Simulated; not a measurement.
A run of the program is set up as follows.

File input.yaml:

```yaml
crystal:
  lattice:
    - [2.4377, -1.40705, 0.0]
    - [2.4377, 1.40705, 0.0]
    - [-1.6073222799, 0.0, 4.5253057372]
  atoms:
    - { symbol: Ni, position: [0.0, 0.0, 0.0], spin: 1.0 }
    - { symbol: O, position: [0.262, 0.262, 0.769] }
    - { symbol: O, position: [0.738, 0.738, 0.231] }
hamiltonian:
  xc: pbesol
  pseudopotentials: { kind: paw }
magnetization:
  spin_polarized: true
kpoints:
  mp_grid: { grid: [10, 10, 6] }
scf:
  occupations: { method: gaussian, width: 0.01 }
phonons:
  method: dfpt
  dielectric: true
  rigid_motions: translations
```

Potentials or basis: built-in PAW.

The run is started by

```console
$ dft run input.yaml --threads 2 --pin off --max-ram 5632MiB --backend cpu --events-out ev --progress --plain --runs-dir out
```

Q: What does it give for the electronic dielectric tensor (diagonal)?

A: 17.24, 16.82, 6.62.

Q: Predict the Born charges (mean of the diagonal).

A: Ni +2.54; O -1.27 e.

Q: Estimate the absolute moment.

A: 0.00 μB per cell.

Q: What does it give for the highest phonon frequency at Γ, LO-TO splitting left out?

A: 569 cm⁻¹.

Q: Predict the static dielectric tensor (diagonal).

A: 21.64, 20.63, 6.71.

Electronic dielectric tensor:
```
17.24  0.00 -0.39
 0.00 16.82  0.00
-0.39  0.00  6.62
```

Timing: the PBEsol phonon run behind this took 3.4 min (wall time) on 2 threads of Intel Xeon 6975P-C (Granite Rapids), with a peak memory of 2 GiB. The host was shared, so the time is rough. The program was a development build.
